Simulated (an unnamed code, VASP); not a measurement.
**One calculation of VO2, two programs**

File INCAR:

```
SYSTEM = VO2
  PREC = Accurate
  ENCUT = 520
  EDIFF = 1E-6
  ISMEAR = 0
  SIGMA = 0.011
  LREAL = .FALSE.
  LASPH = .TRUE.
  NELM = 100
  ALGO = Fast
  ISIF = 2
  LWAVE = .FALSE.
  LCHARG = .TRUE.
  ISPIN = 2
  MAGMOM = 2 2 2 2 0 0 0 0 0 0 0 0
  LORBIT = 11
  LMAXMIX = 4
  GGA = PE
  LELF = .TRUE.
  LVHAR = .TRUE.
  NBANDS = 66
```

Contents of KPOINTS:

```
Automatic mesh
0
G
  5 6 5
  0 0 0
```

File POSCAR:

```
VO2
1.0
    5.4364849039      0.0000000000      0.0000000000
    0.0000000000      4.5049560000      0.0000000000
   -2.0368015928      0.0000000000      5.0376292691
V O
4 8
Direct
    0.2491670000      0.0042160000      0.2451840000
    0.7508330000      0.5042160000      0.2548160000
    0.7508330000      0.9957840000      0.7548160000
    0.2491670000      0.4957840000      0.7451840000
    0.4008060000      0.2986290000      0.1009500000
    0.5991940000      0.7986290000      0.3990500000
    0.5991940000      0.7013710000      0.8990500000
    0.4008060000      0.2013710000      0.6009500000
    0.1001550000      0.7983150000      0.9009400000
    0.8998450000      0.2983150000      0.5990600000
    0.8998450000      0.2016850000      0.0990600000
    0.1001550000      0.7016850000      0.4009400000
```

File input.yaml:

```yaml
crystal:
  lattice:
    - [5.4364849039, 0.0, 0.0]
    - [0.0, 4.504956, 0.0]
    - [-2.0368015928, 0.0, 5.0376292691]
  atoms:
    - { symbol: V, position: [0.249167, 0.004216, 0.245184], spin: 2.0 }
    - { symbol: V, position: [0.750833, 0.504216, 0.254816], spin: 2.0 }
    - { symbol: V, position: [0.750833, 0.995784, 0.754816], spin: 2.0 }
    - { symbol: V, position: [0.249167, 0.495784, 0.745184], spin: 2.0 }
    - { symbol: O, position: [0.400806, 0.298629, 0.10095] }
    - { symbol: O, position: [0.599194, 0.798629, 0.39905] }
    - { symbol: O, position: [0.599194, 0.701371, 0.89905] }
    - { symbol: O, position: [0.400806, 0.201371, 0.60095] }
    - { symbol: O, position: [0.100155, 0.798315, 0.90094] }
    - { symbol: O, position: [0.899845, 0.298315, 0.59906] }
    - { symbol: O, position: [0.899845, 0.201685, 0.09906] }
    - { symbol: O, position: [0.100155, 0.701685, 0.40094] }
hamiltonian:
  xc: pbe
  pseudopotentials: { kind: paw }
magnetization:
  spin_polarized: true
kpoints:
  mp_grid: { grid: [5, 6, 5] }
scf:
  occupations: { method: gaussian, width: 0.011 }
output:
  forces: true
  stress: true
  eigenvalues: true
```

The cell is a database's computed one.

Alike in both runs: task single point; functional PBE; k mesh 5 × 6 × 5; occupations gaussian, width 0.011 eV; collinear spin, ferromagnetic start.

```csv
,VASP,unnamed code
version,VASP 6.6.1,unnamed code
potentials or method,"VASP PAW PBE potentials, release 64 (V_sv, O)",unnamed-code PAW
plane-wave cutoff (eV),520,420
valence electrons in the cell,100,100
```

VASP gave:

```
gap on the k mesh at the Fermi level (eV)                     : none
pressure (GPa)                                                : -7.6
largest component of the traceless stress (GPa)               : 8.79
rms of the force components (eV/Å)                            : 0.136
net moment per atom (μB)                                      : 0.33
size of the moment on the site where the two differ most (μB) : 1.08
```

Task: Estimate the unnamed code's values.

Result: gap on the k mesh at the Fermi level (eV): none; pressure (GPa): -8.4; largest component of the traceless stress (GPa): 8.88; rms of the force components (eV/Å): 0.135; net moment per atom (μB): 0.33; size of the moment on the site where the two differ most (μB): 0.84.

Site moments also hang on the region over which each program counts them. Atom by atom the forces differ by 0.010 eV/Å (rms over components). A gap of «none» marks a metal or a gap that the smearing closes. The functional is the same, so the differences come from potentials, cutoffs and numerics.

Caveats: semilocal functionals often make such compounds metallic where correlation or magnetic order opens a gap, which also shifts bond lengths; the pressure holds a Pulay correction of +0.8 GPa for the finite cutoff (unnamed code). With open d or f shells a metallic result of PBE can be an artefact of self-interaction; +U or a hybrid may open a gap.

Cost of the runs:

|  | VASP | unnamed code |
| --- | --- | --- |
| wall time | not given | 37 s |
| run on | 1 core | 4 threads |
| processor | AMD EPYC 9R45 (Zen 5) | Intel Xeon at 2.5 GHz (Skylake/Cascade Lake) |
| launch command | `mpirun -np 1 vasp_std > vasp.out` | `dft run input.yaml --threads 4 --pin off --max-ram 11264MiB --backend cpu --events-out ev --progress --plain --runs-dir out` |

Each time is that of a single run on a host shared with other jobs, which can slow it. A run may also have computed things that aren't shown. The unnamed code was a development build.
